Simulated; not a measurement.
Theory: DFT PBE, scalar-relativistic, plane waves, PAW. Settings: cutoff 420 eV, Γ-centred meshes spaced at most about 0.3 Å⁻¹, and about 0.25 Å⁻¹ or finer for metals (2π included), Gaussian smearing. No spin polarisation.

Temperature and zero-point effects are left out.

Compare these two cells of Cs2P3, each relaxed at this level.

A.

```xyz
5
Lattice="3.9097 2.2573 4.1745 -3.9097 2.2573 4.1745 0.0000 -4.5146 4.1745" Properties=species:S:1:pos:R:3 pbc="T T T"
Cs    0.0000    0.0000    2.9181
Cs    0.0000    0.0000    9.6053
P     0.6331   -1.0966    6.2617
P     0.6331    1.0966    6.2617
P    -1.2662    0.0000    6.2617
```

B.

```xyz
5
Lattice="6.3194 0.0000 0.0000 -3.1597 5.4728 0.0000 0.0000 0.0000 6.6667" Properties=species:S:1:pos:R:3 pbc="T T T"
Cs    0.0000    3.6485    3.3333
Cs    3.1597    1.8243    3.3333
P     0.0000    0.0000    4.4855
P     0.0000    0.0000    2.1812
P     0.0000    0.0000    0.0000
```

Problem. Which would you expect to be lower, and how large is the difference?

Solution. A is lower, by 249 meV/atom. A has space group R32 (No. 155), 44.2 Å³/atom and no gap on its mesh; B has space group P6/mmm (No. 191), 46.1 Å³/atom and no gap. Counting P atoms around Cs (those within 1.25 times the shortest such distance or 1.15 times the sum of covalent radii), A and B both have Cs 6. A holds P–P units of three or more atoms (shortest 2.19 Å); B holds P–P chains (shortest 2.18 Å). The denser one is the lower, and pressure would at first widen the difference. Both come from invented guesses. The lowest form computed isn't among them: it has space group Fmmm (No. 69), 37.2 Å³/atom, is reached from a cell as deposited in COD and lies 236 meV/atom below the best shown.

In R32, P6/mmm an odd number of electrons in the primitive cell allows no gap without spin; a larger cell or a magnetic state could open one. Cells relaxed within their symmetry can be saddle points. Some structure types and database cells were kept out of the candidates from the start, so a known form may be missing.
